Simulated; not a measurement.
## Cu vacancy in YbCu4Au

All numbers are calculated (PBE, no spin polarisation, no spin-orbit coupling; PAW set soft_2, 420 eV, k-mesh 3×3×3), not measured.

The relaxed host crystal (no gap at this level of theory):

```
Au Cu Yb
1.0
     0.00000    3.57032    3.57032
     3.57032    0.00000    3.57032
     3.57032    3.57032    0.00000
Au Cu Yb
1 4 1
Direct
  0.25000 0.25000 0.25000
  0.62440 0.12681 0.62440
  0.62440 0.62440 0.12681
  0.62440 0.62440 0.62440
  0.12681 0.62440 0.62440
  0.00000 0.00000 0.00000
```

Supercell of 24 atoms, rows of the matrix [[-1,1,-1],[-1,1,1],[1,1,-1]] times the cell vectors; Cu vacancy at (0.624, 0.127, 0.624) in fractions of the cell above. Atoms are relaxed at the host's cell.

Distances from the empty Cu site (Å), by shell of the perfect crystal:

```
shell      perfect crystal    relaxed, charge 0
 6 Cu  2.52 (2.51 to 2.54)  2.52 (2.50 to 2.53)
 3 Au                 2.96                 2.97
 3 Yb                 2.96                 2.91
```

```json
{"charge": "0", "gap of the cell on the mesh (eV)": "0.00"}
```

Formation energy of the neutral defect: 0.70 eV, taking atoms from and to the elements' standard states (no corrections for gases), so it belongs to those chemical potentials alone.

Caveats: 4f shell without a U, which puts 4f levels too near the Fermi level; small supercell, so energies and levels can be off by tenths of an eV; the atoms kept the symmetry of the start, so a distorted state could lie lower.

Wall times, where recorded: PBE single point (24 atoms), 14 s; PBE cell relaxation (6 atoms), 23 s; PBE relaxation (23 atoms), 86 s. They ran on 8 threads of Intel Xeon Platinum 8259CL (Skylake/Cascade Lake). The times give a sense of scale, and aren't a controlled comparison. The machines were shared, so the times are rough. The program was a development build.
